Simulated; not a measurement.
Density of states of MgF$_{2}$ (P4_2/mnm, a = 4.698 Å, b = 4.698 Å, c = 3.093 Å, α = 90.00°, β = 90.00°, γ = 90.00°), in states per eV and primitive cell, averaged over bins of 0.4 eV. Method: DFT PBE, scalar-relativistic, plane waves, PAW.

Settings: cutoff 420 eV, Γ-centred mesh 6×6×8 on the computed 6-atom cell, Gaussian smearing of 0.02 eV; no spin polarisation.

The cell is relaxed at this level. The states (both spins) are summed by tetrahedra on a 9×9×12 mesh at the self-consistent density. Energies are bin centres; the table starts no lower than −8 eV and ends at 6 eV, or lower where the solved bands end.

The gap is 6.84 eV at this level, with the zero inside it.

| E − E_F (eV) | total | F 2p | Mg 3s | F 2s |
| --- | --- | --- | --- | --- |
| -7.15 | 0.59 | 0.53 | 0.06 | 0.00 |
| -6.75 | 4.39 | 4.01 | 0.32 | 0.03 |
| -6.35 | 3.92 | 3.67 | 0.18 | 0.02 |
| -5.95 | 5.39 | 5.19 | 0.12 | 0.02 |
| -5.55 | 6.31 | 6.10 | 0.11 | 0.02 |
| -5.15 | 7.24 | 7.08 | 0.07 | 0.02 |
| -4.75 | 11.99 | 11.85 | 0.03 | 0.01 |
| -4.35 | 6.86 | 6.80 | 0.01 | 0.01 |
| -3.95 | 11.91 | 11.86 | 0.01 | 0.00 |
| -3.55 | 1.39 | 1.39 | 0.00 | 0.00 |
| -3.15 | 0.00 | 0.00 | 0.00 | 0.00 |
| -2.75 | 0.00 | 0.00 | 0.00 | 0.00 |
| -2.35 | 0.00 | 0.00 | 0.00 | 0.00 |
| -1.95 | 0.00 | 0.00 | 0.00 | 0.00 |
| -1.55 | 0.00 | 0.00 | 0.00 | 0.00 |
| -1.15 | 0.00 | 0.00 | 0.00 | 0.00 |
| -0.75 | 0.00 | 0.00 | 0.00 | 0.00 |
| -0.35 | 0.00 | 0.00 | 0.00 | 0.00 |
| 0.05 | 0.00 | 0.00 | 0.00 | 0.00 |
| 0.45 | 0.00 | 0.00 | 0.00 | 0.00 |
| 0.85 | 0.00 | 0.00 | 0.00 | 0.00 |
| 1.25 | 0.00 | 0.00 | 0.00 | 0.00 |
| 1.65 | 0.00 | 0.00 | 0.00 | 0.00 |
| 2.05 | 0.00 | 0.00 | 0.00 | 0.00 |
| 2.45 | 0.00 | 0.00 | 0.00 | 0.00 |
| 2.85 | 0.00 | 0.00 | 0.00 | 0.00 |
| 3.25 | 0.00 | 0.00 | 0.00 | 0.00 |
| 3.65 | 0.07 | 0.00 | 0.05 | 0.02 |
| 4.05 | 0.16 | 0.01 | 0.12 | 0.03 |
| 4.45 | 0.24 | 0.01 | 0.18 | 0.04 |
| 4.85 | 0.32 | 0.02 | 0.24 | 0.05 |
| 5.25 | 0.41 | 0.03 | 0.30 | 0.06 |
| 5.65 | 0.53 | 0.05 | 0.40 | 0.07 |

The columns after the total are the Löwdin projections on the occupied valence shells of the potentials. The rest of the total lies in shells that are empty in the free atom, which aren't projected, and between the atoms.

Timing: 3 timed runs behind this (inputs of 2 to 6 atoms) took 3.8 to 31 s of wall time each, on one thread of Intel Xeon 6975P-C (Granite Rapids), where recorded. Among them: PBE single point, 31 s. Launch command of the longest: `dft run input.yaml --threads 1 --pin off --max-ram 2560MiB --backend cpu --events-out ev --progress --plain --runs-dir out`. Some hosts were shared, and the program was a development build.
